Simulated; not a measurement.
# MnSe: the effect of functional

MnSe:

```xyz
2
Lattice="0.0000 2.9671 2.9671 2.9671 0.0000 2.9671 2.9671 2.9671 0.0000" Properties=species:S:1:pos:R:3 pbc="T T T"
Se    4.4506    4.4506    4.4506
Mn    0.0000    0.0000    0.0000
```

The cell isn't the ideal one: volume scaled by 1.06.

Alike in all runs:

| Quantity | Value |
| --- | --- |
| Program | unnamed code |
| Task | single point |
| Potentials or basis | built-in PAW |
| k mesh | 8 × 8 × 8 |
| Occupations | fermi-dirac, width 0.05 eV |
| Spin | collinear spin, ferromagnetic start |
| Starting moments | [0.0, 4.0] μB |

Problem. One run gave: pressure -5.1 GPa; moment 4.90 μB. Which functional did it use?
A. PBE
B. PBEsol
C. r2SCAN
D. LDA

Solution. D.

```csv
functional,cutoff,pressure (GPa),moment (μB)
LDA,420 eV (not typed: the program's choice for these potentials),-5.1,4.90
PBE,420 eV (not typed: the program's choice for these potentials),-0.1,4.98
PBEsol,420 eV (not typed: the program's choice for these potentials),-2.6,4.97
r2SCAN,500 eV (not typed: the program's choice for these potentials),-0.3,5.00
```

Caveats: a cell with one magnetic atom can't hold antiferromagnetic order, which such compounds often take; the PAW data sets come from PBE, with cores solved anew for the run's functional, which leaves a small shift of forces and pressure (some runs); the magnetic or orbital state may not be the lowest (some runs).

Wall time of the runs with 2 atoms in the input: PBEsol single point, 5.2 s; PBE single point, 6.7 s; LDA single point, 6.8 s; r2SCAN single point, 15 s. They ran on 2 threads of Arm Neoverse V1. The times give a sense of scale, and aren't a controlled comparison. The hosts were shared, so the times are rough. The program was a development build.
